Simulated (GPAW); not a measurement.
The system is CdS (Greenockite).

```
Cd S
1.0
     4.15000    0.00000    0.00000
    -2.07500    3.59401    0.00000
     0.00000    0.00000    6.73700
Cd S
2 2
Direct
  0.66667 0.33333 0.50000
  0.33333 0.66667 0.00000
  0.66667 0.33333 0.87500
  0.33333 0.66667 0.37500
```

```yaml
Program: GPAW 26.7.0
Task: relaxation of cell and atoms
Functional: TPSS
Dispersion: D4
Potentials_or_basis: GPAW PAW data sets (gpaw-data 1.2.1)
Cutoff: 600 eV
Basis: pw
k_mesh: 5 × 5 × 3
Occupations: fermi-dirac, width 0.05 eV
Spin: no spin polarisation
```

At the start: pressure -1.3 GPa; volume 25.12 Å³/atom.

Question: Where does the relaxation end?

Answer: Over 5 steps the energy falls by 2.3 meV/atom and the volume is 24.60 Å³/atom (-2.1 %); space group P6_3mc (No. 186, to 0.05 Å).

Step by step:
```
step  energy change (eV)  largest force (eV/Å)  pressure (GPa)  volume (Å³)
   1              0.0000                0.0706           -1.30       100.48
   2             -0.0019                0.0583           -1.18       100.26
   3             -0.0089                0.0362           -0.08        98.45
   4             -0.0090                0.0269           -0.10        98.48
   5             -0.0092                0.0010           -0.06        98.40
```

Final structure:
```
CELL_PARAMETERS angstrom
4.11979 0.00000 0.00000
-2.05989 3.56784 0.00000
0.00000 0.00000 6.69451
ATOMIC_POSITIONS crystal
Cd 0.66667 0.33333 0.49909
Cd 0.33333 0.66667 0.99909
S 0.66667 0.33333 0.87591
S 0.33333 0.66667 0.37591
```

Caveat: the real-space grid changes only in steps as the cell moves; the PAW data sets were made with another functional, which shifts forces and pressure a little.

The TPSS+D4 cell relaxation behind this (4 atoms in its input) took 6 min on one thread of AMD EPYC 9R14 (Zen 4). The host was shared with other jobs, which can slow a run.
